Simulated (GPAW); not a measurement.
Crystal: Na.

```
CELL_PARAMETERS angstrom
-2.14100 2.14100 2.14100
2.14100 -2.14100 2.14100
2.14100 2.14100 -2.14100
ATOMIC_POSITIONS crystal
Na 0.00000 0.00000 0.00000
```

```yaml
Program: GPAW 26.7.0
Task: relaxation of cell and atoms
Functional: LDA
Potentials_or_basis: the program's PAW data sets (release 1.2.1) made for this functional
Cutoff: 800 eV
Basis: pw
k_mesh: 9 × 9 × 9
Occupations: fermi-dirac, width 0.05 eV
Spin: no spin polarisation
```

At the start: pressure -1.1 GPa; volume 39.26 Å³/atom.

Problem. Where does the relaxation end?

Solution. Over 4 steps the energy falls by 23.8 meV/atom and the volume is 33.39 Å³/atom (-14.9 %); space group Im-3m (No. 229, to 0.05 Å).

Step by step:
```
step  energy change (eV)  largest force (eV/Å)  pressure (GPa)  volume (Å³)
   1              0.0000                0.0000           -1.11        39.26
   2             -0.0031                0.0000           -1.06        38.80
   3             -0.0232                0.0000            0.24        32.45
   4             -0.0238                0.0000           -0.03        33.39
```

Final structure:
```
Na
1.0
    -2.02863    2.02863    2.02863
     2.02863   -2.02863    2.02863
     2.02863    2.02863   -2.02863
Na
1
Direct
  0.00000 0.00000 0.00000
```

Caveat: the real-space grid changes only in steps as the cell moves.

Run time: the LDA cell relaxation behind this took 18 s of wall time on one thread of Intel Xeon 6975P-C (Granite Rapids). The host was shared with other jobs.
